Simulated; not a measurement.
All cells below were computed with PBE (plane-wave PAW, no spin polarisation, atoms fixed as given).

Problem. Rank them by formation energy per atom at these unrelaxed geometries, against the elements' usual phases, most negative first.
A.
CdSnBi2Te4 (420 eV, 6×6×6 mesh on the cell that ran, as a rule the primitive one, fermi-dirac 0.1 eV)
```
Bi Cd Sn Te
1.0
    -4.22253    4.22253    3.61714
     4.22253   -4.22253    3.61714
     4.22253    4.22253   -3.61714
Bi Cd Sn Te
2 1 1 4
Cartesian
  0.0000 4.2225 0.0000
  4.2225 0.0000 0.0000
  0.0000 0.0000 3.6171
  0.0000 0.0000 0.0000
  1.5378 1.5378 1.7331
  1.5378 -1.5378 5.5012
  2.6848 2.6848 -1.8840
  -1.5378 1.5378 5.5012
```
B.
LaTl3B (420 eV, 7×7×7 mesh on the cell that ran, as a rule the primitive one, fermi-dirac 0.0101 eV)
```
Tl La B
1.0
     5.01436    0.00000    0.00000
     0.00000    5.01436    0.00000
     0.00000    0.00000    5.01436
Tl La B
3 1 1
Direct
  0.00000 0.50000 0.50000
  0.50000 0.00000 0.50000
  0.50000 0.50000 0.00000
  0.00000 0.00000 0.00000
  0.50000 0.50000 0.50000
```
C.
Sn2Pt (420 eV, 9×9×9 mesh on the cell that ran, as a rule the primitive one, cold 0.1428 eV)
```
Sn Pt
1.0
     0.00000    3.19462    3.19462
     3.19462    0.00000    3.19462
     3.19462    3.19462    0.00000
Sn Pt
2 1
Direct
  0.25000 0.25000 0.25000
  0.75000 0.75000 0.75000
  0.00000 0.00000 0.00000
```

Solution. C (-0.40 eV), A (0.01 eV), B (0.41 eV).

Origins: CdSnBi2Te4, a known structure type with other elements, at an estimated volume; LaTl3B, a known structure type with other elements, at an estimated volume; Sn2Pt, a database entry at a rescaled volume.

Time and hardware: 3 timed runs behind this (inputs of 3 to 8 atoms) needed 26 s to 3.3 min of wall time each, on one thread (processor not recorded). The program was a development build.
